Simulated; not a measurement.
The system is WS2 (Tungstenite).

```
W S
1.0
     3.18000    0.00000    0.00000
    -1.59000    2.75396    0.00000
     0.00000    0.00000   12.50000
W S
2 4
Cartesian
  1.5900 0.9180 9.3750
  0.0000 1.8360 3.1250
  1.5900 0.9180 4.6875
  0.0000 1.8360 10.9375
  1.5900 0.9180 1.5625
  0.0000 1.8360 7.8125
```

Base run:

```yaml
Program: an electronic-structure code
Functional: PBE
Potentials_or_basis: all-electron LAPW, scalar-relativistic
Cutoff: 259 eV (chosen from the basis error)
Basis_error_allowed: 0.002 eV/atom
k_mesh: 10 × 10 × 3
Occupations: fermi-dirac, width 0.05 eV
Spin: no spin polarisation
```

Its results: band gap on the k mesh 1.12 eV, indirect (least direct gap 2.09 eV); pressure 2.3 GPa; largest force 0.133 eV/Å.

Question: The run is repeated on the same cell with these changes: functional from PBE to r2SCAN. What comes out?

Answer: Band gap on the k mesh 1.23 eV, indirect (least direct gap 2.21 eV); pressure 0.3 GPa; largest force 0.113 eV/Å.

r2SCAN gives the wider gap, since meta-GGAs in the generalised Kohn-Sham scheme recover part of the derivative discontinuity.

Caveats: spin-orbit coupling is left out, which moves the levels of the heavy elements; this functional lacks dispersion, which binds the layers, so the pressure and a relaxed spacing across them are unreliable (some runs).

A k mesh can miss the band edges.

Wall time of the runs with 6 atoms in the input: PBE band structure, 31 s; r2SCAN band structure, 33 s. They ran on 4 threads of Arm Neoverse V2. Launch command: `dft run input.yaml --threads 4 --pin off --max-ram 12288MiB --backend cpu --events-out ev --progress --plain --runs-dir out`. Each time covers all that its run computed. The hosts were shared, and the program was a development build.
